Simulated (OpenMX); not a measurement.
# TaS2 (P-3m1) in OpenMX: equation of state

Aim: energy against volume of TaS2 in PBE, for its equilibrium volume and stiffness.

Everything below comes from runs of OpenMX 3.8.5. Logs are shortened: lines on timing, memory, paths and dates and some standing lists are left out, and cuts for length are marked.

## Step 1: Starting point

The structure is trigonal, space group P-3m1 (No. 164). Conventional cell: a = 3.350 Å, b = 3.350 Å, c = 5.860 Å, α = 90.00°, β = 90.00°, γ = 120.00°. Ta (site symmetry -3m) has 6 S at 2.43 Å as nearest neighbours. S (site symmetry 3m) is surrounded by 3 Ta at 2.43 Å.

## Step 2: Single point, PBE, 18.60 Å³/atom (volume scaled by 0.98)

The input, TaS2.dat:

```
System.CurrrentDirectory             ./
System.Name                          TaS2
DATA.PATH                            ./DFT_DATA13
level.of.stdout                      1
level.of.fileout                     0
Species.Number                       2
<Definition.of.Atomic.Species
  Ta  Ta7.0-s3p2d2f1         Ta_PBE13
  S   S7.0-s2p2d1f1          S_PBE13
Definition.of.Atomic.Species>

Atoms.Number                         3
Atoms.SpeciesAndCoordinates.Unit     FRAC
<Atoms.SpeciesAndCoordinates
    1  Ta    0.0000000000    0.0000000000    0.0000000000   6.500  6.500
    2  S     0.6666666667    0.3333333333    0.7500000000   3.000  3.000
    3  S     0.3333333333    0.6666666667    0.2500000000   3.000  3.000
Atoms.SpeciesAndCoordinates>

Atoms.UnitVectors.Unit               Ang
<Atoms.UnitVectors
     3.3275161011    0.0000000000    0.0000000000
    -1.6637580505    2.8817134751    0.0000000000
     0.0000000000    0.0000000000    5.8206699559
Atoms.UnitVectors>

scf.XcType                           GGA-PBE
scf.SpinPolarization                 off
scf.ElectronicTemperature            580.226
scf.maxIter                          100
scf.EigenvalueSolver                 band
scf.Kgrid                            9 9 5
scf.Mixing.Type                      rmm-diisk
scf.Init.Mixing.Weight               0.05
scf.Min.Mixing.Weight                0.001
scf.Max.Mixing.Weight                0.3
scf.Mixing.History                   25
scf.Mixing.StartPulay                8
scf.criterion                        1.0e-8
MD.Type                              nomd
scf.Ngrid                            35 35 70
scf.energycutoff                     400.0
```

Potentials or basis: OpenMX 2013 PBE set, Ta7.0-s3p2d2f1, S7.0-s2p2d1f1, fixed grid of 35 × 35 × 70 points.

Launch:

```sh
openmx TaS2.dat -nt 1 > TaS2.std
```

TaS2.out:

```text
Required cutoff energy (Ryd) for 3D-grids = 405.0363
      Used cutoff energy (Ryd) for 3D-grids = 407.6961, 407.6961, 399.7166
  Num. of grids of a-, b-, and c-axes = 35, 35, 70

  Num.Grid1.    35
  Num.Grid2.    35
  Num.Grid3.    70

  Cell_Volume =    376.652144801957 (Bohr^3)
  GridVol     =      0.004392444837 (Bohr^3)
  Cell vectors (bohr) of the grid cell (gtv)
    gtv_a =  0.179659818676,  0.000000000000,  0.000000000000
    gtv_b = -0.089829909335,  0.155589967015,  0.000000000000
    gtv_c =  0.000000000000,  0.000000000000,  0.157135304094
    |gtv_a| =  0.179659818676
    |gtv_b| =  0.179659818677
    |gtv_c| =  0.157135304094

***********************************************************

***********************************************************
                  SCF history at MD= 1
***********************************************************

   SCF=   1  NormRD=  1.000000000000  Uele= -21.454874183587
   SCF=   2  NormRD=  1.176189541080  Uele= -21.507590101911
   SCF=   3  NormRD=  1.130224425747  Uele= -21.518069596062
   SCF=   4  NormRD=  0.592613129023  Uele= -21.648957739873
   SCF=   5  NormRD=  0.372836012745  Uele= -21.661688898984
   SCF=   6  NormRD=  0.255071290540  Uele= -21.645985426575
   SCF=   7  NormRD=  0.178881588810  Uele= -21.633316803018
   SCF=   8  NormRD=  0.126995758243  Uele= -21.624627728752
   SCF=   9  NormRD=  0.009266816780  Uele= -21.607558555883
   SCF=  10  NormRD=  0.015643758025  Uele= -21.598436780040
   SCF=  11  NormRD=  0.001556104053  Uele= -21.603933284522
   SCF=  12  NormRD=  0.000189088053  Uele= -21.603501225059
   SCF=  13  NormRD=  0.000020185514  Uele= -21.603495107801
   SCF=  14  NormRD=  0.000002040441  Uele= -21.603481097193
   SCF=  15  NormRD=  0.000000216360  Uele= -21.603482303750
   SCF=  16  NormRD=  0.000000074826  Uele= -21.603482189264
   SCF=  17  NormRD=  0.000000012414  Uele= -21.603482192827

***********************************************************
        Total energy (Hartree) at MD = 1
***********************************************************

  Uele.        -21.603482192827

  Ukin.         25.691037892406
  UH0.       -1026.322023090880
  UH1.           0.016985784602
  Una.         -36.764889194596
  Unl.           6.192689041806
  Uxc0.        -12.210638011379
  Uxc1.        -12.210638011379
  Ucore.       965.544334373262
  Uhub.          0.000000000000
  Ucs.           0.000000000000
  Uzs.           0.000000000000
  Uzo.           0.000000000000
  Uef.           0.000000000000
  UvdW           0.000000000000
  Utot.        -90.063141216156

  Note:
[... 19 lines left out ...]
  (see also PRB 72, 045121(2005) for the energy contributions)

  Chemical potential (Hartree)      -0.191267676817

***********************************************************
           Eigenvalues (Hartree) of SCF KS-eq.
***********************************************************

   Chemical Potential (Hatree) =  -0.19126767681707
   Number of States            =  24.99999999999996
   Eigenvalues
              Up-spin           Down-spin

   kloop=0
   k1=  -0.44444 k2=  -0.44445 k3=  -0.40000

    1   -2.70577260195755  -2.70577260195755
    2   -1.51872552933765  -1.51872552933765
    3   -1.51149592619114  -1.51149592619114
    4   -1.50679199346437  -1.50679199346437
    5   -0.68975346228835  -0.68975346228835
    6   -0.66080135163321  -0.66080135163321
[... 12 lines left out ...]
   19    0.07127629978298   0.07127629978298
   20    0.09560226013219   0.09560226013219
   [... 46 higher levels ...]

   kloop=1
   k1=  -0.44444 k2=  -0.44445 k3=  -0.20000

    1   -2.70577121029998  -2.70577121029998
    2   -1.51872781183028  -1.51872781183028
    3   -1.51149552924737  -1.51149552924737
    4   -1.50678567593657  -1.50678567593657
    5   -0.68794787885016  -0.68794787885016
    6   -0.66335974139348  -0.66335974139348
[... 12 lines left out ...]
   19    0.08109622585064   0.08109622585064
   20    0.11366183676707   0.11366183676707
   [... 46 higher levels ...]

   [... 200 further k-points ...]

   kloop=202
   k1=   0.00000 k2=  -0.00000 k3=   0.00000

    1   -2.70637004768479  -2.70637004768479
    2   -1.50892243925355  -1.50892243925355
    3   -1.50799437806853  -1.50799437806853
    4   -1.50792492769284  -1.50792492769284
    5   -0.75288513672549  -0.75288513672549
    6   -0.67510419076761  -0.67510419076761
[... 12 lines left out ...]
   19    0.04831736087602   0.04831736087602
   20    0.13220475277935   0.13220475277935
   [... 46 higher levels ...]

***********************************************************
                   Mulliken populations
***********************************************************

  Total spin moment (muB)   0.000000000

                    Up spin      Down spin     Sum           Diff
      1   Ta      6.264340076  6.264340076  12.528680151   0.000000000
      2    S      3.117829962  3.117829962   6.235659924   0.000000000
      3    S      3.117829962  3.117829962   6.235659924   0.000000000

 Sum of MulP: up   =    12.50000 down          =    12.50000
              total=    25.00000 ideal(neutral)=    25.00000

  Decomposed Mulliken populations

    1   Ta          Up spin      Down spin     Sum           Diff
            multiple
  s           0    0.998759502  0.998759502   1.997519004   0.000000000
   sum over m      0.998759502  0.998759502   1.997519004   0.000000000
  s           1    0.205637083  0.205637083   0.411274166   0.000000000
   sum over m      0.205637083  0.205637083   0.411274166   0.000000000
  s           2   -0.007785974 -0.007785974  -0.015571947   0.000000000
   sum over m     -0.007785974 -0.007785974  -0.015571947   0.000000000
   sum over m+mul  1.196610611  1.196610611   2.393221223   0.000000000
  px          0    0.994171097  0.994171097   1.988342194   0.000000000
  py          0    0.994159855  0.994159855   1.988319710   0.000000000
  pz          0    0.993730767  0.993730767   1.987461534   0.000000000
   sum over m      2.982061719  2.982061719   5.964123438   0.000000000
  px          1    0.091233900  0.091233900   0.182467800   0.000000000
  py          1    0.091225097  0.091225097   0.182450194   0.000000000
  pz          1    0.107485396  0.107485396   0.214970791   0.000000000
   sum over m      0.289944393  0.289944393   0.579888786   0.000000000
   sum over m+mul  3.272006112  3.272006112   6.544012223   0.000000000
  d3z^2-r^2   0    0.314588220  0.314588220   0.629176441   0.000000000
  dx^2-y^2    0    0.311700538  0.311700538   0.623401076   0.000000000
  dxy         0    0.312986564  0.312986564   0.625973128   0.000000000
  dxz         0    0.371469814  0.371469814   0.742939628   0.000000000
  dyz         0    0.371188314  0.371188314   0.742376628   0.000000000
   sum over m      1.681933451  1.681933451   3.363866901   0.000000000
  d3z^2-r^2   1   -0.023466402 -0.023466402  -0.046932804   0.000000000
  dx^2-y^2    1   -0.025381297 -0.025381297  -0.050762595   0.000000000
  dxy         1   -0.025337518 -0.025337518  -0.050675037   0.000000000
  dxz         1   -0.018970504 -0.018970504  -0.037941009   0.000000000
  dyz         1   -0.018981880 -0.018981880  -0.037963759   0.000000000
   sum over m     -0.112137602 -0.112137602  -0.224275204   0.000000000
   sum over m+mul  1.569795849  1.569795849   3.139591698   0.000000000
  f5z^2-3r^2  0    0.021442059  0.021442059   0.042884118   0.000000000
  f5xz^2-xr^2 0    0.036468024  0.036468024   0.072936049   0.000000000
  f5yz^2-yr^2 0    0.036475263  0.036475263   0.072950526   0.000000000
  fzx^2-zy^2  0    0.038491368  0.038491368   0.076982735   0.000000000
  fxyz        0    0.038524277  0.038524277   0.077048554   0.000000000
  fx^3-3*xy^2 0    0.028075737  0.028075737   0.056151473   0.000000000
  f3yx^2-y^3  0    0.026450776  0.026450776   0.052901553   0.000000000
   sum over m      0.225927504  0.225927504   0.451855008   0.000000000
   sum over m+mul  0.225927504  0.225927504   0.451855008   0.000000000

    2    S          Up spin      Down spin     Sum           Diff
            multiple
  s           0    0.913607930  0.913607930   1.827215860   0.000000000
   sum over m      0.913607930  0.913607930   1.827215860   0.000000000
  s           1   -0.004240655 -0.004240655  -0.008481310   0.000000000
   sum over m     -0.004240655 -0.004240655  -0.008481310   0.000000000
   sum over m+mul  0.909367275  0.909367275   1.818734549   0.000000000
  px          0    0.692923500  0.692923500   1.385847001   0.000000000
  py          0    0.693030543  0.693030543   1.386061087   0.000000000
  pz          0    0.714938395  0.714938395   1.429876790   0.000000000
   sum over m      2.100892439  2.100892439   4.201784878   0.000000000
  px          1    0.004951258  0.004951258   0.009902516   0.000000000
  py          1    0.004925425  0.004925425   0.009850849   0.000000000
  pz          1    0.004557165  0.004557165   0.009114331   0.000000000
   sum over m      0.014433848  0.014433848   0.028867696   0.000000000
   sum over m+mul  2.115326287  2.115326287   4.230652574   0.000000000
  d3z^2-r^2   0    0.026486861  0.026486861   0.052973722   0.000000000
  dx^2-y^2    0    0.022138408  0.022138408   0.044276817   0.000000000
  dxy         0    0.022170031  0.022170031   0.044340062   0.000000000
  dxz         0    0.018465400  0.018465400   0.036930800   0.000000000
  dyz         0    0.018449104  0.018449104   0.036898208   0.000000000
   sum over m      0.107709805  0.107709805   0.215419610   0.000000000
   sum over m+mul  0.107709805  0.107709805   0.215419610   0.000000000
  f5z^2-3r^2  0    0.002680619  0.002680619   0.005361239   0.000000000
  f5xz^2-xr^2 0   -0.002053806 -0.002053806  -0.004107612   0.000000000
  f5yz^2-yr^2 0   -0.002027519 -0.002027519  -0.004055039   0.000000000
  fzx^2-zy^2  0    0.001720073  0.001720073   0.003440146   0.000000000
  fxyz        0    0.001711420  0.001711420   0.003422839   0.000000000
  fx^3-3*xy^2 0   -0.012914856 -0.012914856  -0.025829711   0.000000000
  f3yx^2-y^3  0   -0.003689335 -0.003689335  -0.007378670   0.000000000
   sum over m     -0.014573404 -0.014573404  -0.029146809   0.000000000
   sum over m+mul -0.014573404 -0.014573404  -0.029146809   0.000000000

    3    S          Up spin      Down spin     Sum           Diff
            multiple
  s           0    0.913607930  0.913607930   1.827215860   0.000000000
   sum over m      0.913607930  0.913607930   1.827215860   0.000000000
  s           1   -0.004240655 -0.004240655  -0.008481310   0.000000000
   sum over m     -0.004240655 -0.004240655  -0.008481310   0.000000000
   sum over m+mul  0.909367275  0.909367275   1.818734549   0.000000000
  px          0    0.692923500  0.692923500   1.385847001   0.000000000
  py          0    0.693030543  0.693030543   1.386061087   0.000000000
  pz          0    0.714938395  0.714938395   1.429876790   0.000000000
   sum over m      2.100892439  2.100892439   4.201784878   0.000000000
  px          1    0.004951258  0.004951258   0.009902516   0.000000000
  py          1    0.004925425  0.004925425   0.009850849   0.000000000
  pz          1    0.004557165  0.004557165   0.009114331   0.000000000
   sum over m      0.014433848  0.014433848   0.028867696   0.000000000
   sum over m+mul  2.115326287  2.115326287   4.230652574   0.000000000
  d3z^2-r^2   0    0.026486861  0.026486861   0.052973722   0.000000000
  dx^2-y^2    0    0.022138408  0.022138408   0.044276817   0.000000000
  dxy         0    0.022170031  0.022170031   0.044340062   0.000000000
  dxz         0    0.018465400  0.018465400   0.036930800   0.000000000
  dyz         0    0.018449104  0.018449104   0.036898208   0.000000000
   sum over m      0.107709805  0.107709805   0.215419610   0.000000000
   sum over m+mul  0.107709805  0.107709805   0.215419610   0.000000000
  f5z^2-3r^2  0    0.002680619  0.002680619   0.005361239   0.000000000
  f5xz^2-xr^2 0   -0.002053806 -0.002053806  -0.004107612   0.000000000
  f5yz^2-yr^2 0   -0.002027519 -0.002027519  -0.004055039   0.000000000
  fzx^2-zy^2  0    0.001720073  0.001720073   0.003440146   0.000000000
  fxyz        0    0.001711420  0.001711420   0.003422839   0.000000000
  fx^3-3*xy^2 0   -0.012914856 -0.012914856  -0.025829711   0.000000000
  f3yx^2-y^3  0   -0.003689335 -0.003689335  -0.007378670   0.000000000
   sum over m     -0.014573404 -0.014573404  -0.029146809   0.000000000
   sum over m+mul -0.014573404 -0.014573404  -0.029146809   0.000000000

***********************************************************
       xyz-coordinates (Ang) and forces (Hartree/Bohr)
***********************************************************

<coordinates.forces
  3
    1    Ta     0.00000   0.00000   0.00000  -0.000000000085  0.000000000000  0.000000000001
    2     S     1.66376   0.96057   4.36550  -0.000041539766  0.000078196879 -0.032912489564
    3     S    -0.00000   1.92114   1.45517   0.000041539850 -0.000078196879  0.032912489564
coordinates.forces>

***********************************************************
       Fractional coordinates of the final structure
***********************************************************

     1     Ta     0.00000000000000   0.00000000000000   0.00000000000000
     2      S     0.66666666670000   0.33333333330000   0.75000000000000
     3      S     0.33333333330000   0.66666666670000   0.25000000000000
```

It took 2.1 min on 1 thread of Arm Neoverse V2, shared host; peak memory 1 GiB.

What came out:

```
Free energy            : -2450.7575 eV
Largest force          : 1.692 eV/Å
Band gap on the k mesh : none (metal or under the smearing width)
Mulliken charges       : Ta +0.47; S -0.24 e
```

Caveat: Mulliken charges move with the basis; this functional lacks dispersion, which binds the layers, so the pressure and a relaxed spacing across them are unreliable; the basis of atomic orbitals isn't converged, which shifts pressures, moduli and gaps; forces of over 1 eV/Å show positions far from the minimum, so gaps and moduli don't describe the material at rest.

## Step 3: Single point, PBE, 19.36 Å³/atom (volume scaled by 1.02)

Edit TaS2.dat of step 2 so:

```diff
@@ -21,5 +21,5 @@
 <Atoms.UnitVectors
-     3.3275161011    0.0000000000    0.0000000000
-    -1.6637580505    2.8817134751    0.0000000000
-     0.0000000000    0.0000000000    5.8206699559
+     3.3721860770    0.0000000000    0.0000000000
+    -1.6860930385    2.9203988090    0.0000000000
+     0.0000000000    0.0000000000    5.8988090780
 Atoms.UnitVectors>
```

Potentials or basis: OpenMX 2013 PBE set, Ta7.0-s3p2d2f1, S7.0-s2p2d1f1, fixed grid of 35 × 35 × 70 points.

Launch:

```sh
openmx TaS2.dat -nt 1 > TaS2.std
```

It took 2 min on 1 thread of Arm Neoverse V2, shared host; peak memory 0.98 GiB.

It converged, with:

```yaml
Free_energy: -2450.8960 eV
Largest_force: 0.982 eV/Å
Band_gap_on_the_k_mesh: none (metal or under the smearing width)
Mulliken_charges: Ta +0.50; S -0.25 e
```

Caveat: Mulliken charges move with the basis; this functional lacks dispersion, which binds the layers, so the pressure and a relaxed spacing across them are unreliable; the basis of atomic orbitals isn't converged, which shifts pressures, moduli and gaps.

## Step 4: Single point, PBE, 18.23 Å³/atom (volume scaled by 0.96)

Edit TaS2.dat of step 3 so:

```diff
@@ -21,5 +21,5 @@
 <Atoms.UnitVectors
-     3.3721860770    0.0000000000    0.0000000000
-    -1.6860930385    2.9203988090    0.0000000000
-     0.0000000000    0.0000000000    5.8988090780
+     3.3047241796    0.0000000000    0.0000000000
+    -1.6523620898    2.8619750921    0.0000000000
+     0.0000000000    0.0000000000    5.7808011022
 Atoms.UnitVectors>
```

Launch:

```sh
openmx TaS2.dat -nt 1 > TaS2.std
```

It took 2.1 min on 1 thread of Arm Neoverse V2, shared host; peak memory 1 GiB.

The run converged. Its results:

* Free energy: -2450.6522 eV
* Largest force: 2.086 eV/Å
* Band gap on the k mesh: none (metal or under the smearing width)
* Mulliken charges: Ta +0.45; S -0.23 e

Caveat: Mulliken charges move with the basis; this functional lacks dispersion, which binds the layers, so the pressure and a relaxed spacing across them are unreliable; the basis of atomic orbitals isn't converged, which shifts pressures, moduli and gaps; forces of over 1 eV/Å show positions far from the minimum, so gaps and moduli don't describe the material at rest.

## Step 5: Single point, PBE, 19.74 Å³/atom (volume scaled by 1.04)

Edit TaS2.dat of step 4 so:

```diff
@@ -21,5 +21,5 @@
 <Atoms.UnitVectors
-     3.3047241796    0.0000000000    0.0000000000
-    -1.6523620898    2.8619750921    0.0000000000
-     0.0000000000    0.0000000000    5.7808011022
+     3.3940840028    0.0000000000    0.0000000000
+    -1.6970420014    2.9393629690    0.0000000000
+     0.0000000000    0.0000000000    5.9371141064
 Atoms.UnitVectors>
```

Launch:

```sh
openmx TaS2.dat -nt 1 > TaS2.std
```

Wall time 2 min (1 thread of Arm Neoverse V2, shared host); peak memory 0.97 GiB.

It converged, with:

- Free energy: -2450.9336 eV
- Largest force: 0.662 eV/Å
- Band gap on the k mesh: none (metal or under the smearing width)
- Mulliken charges: Ta +0.51; S -0.26 e

Caveat: Mulliken charges move with the basis; this functional lacks dispersion, which binds the layers, so the pressure and a relaxed spacing across them are unreliable; the basis of atomic orbitals isn't converged, which shifts pressures, moduli and gaps.

[end of part 1 of 2]
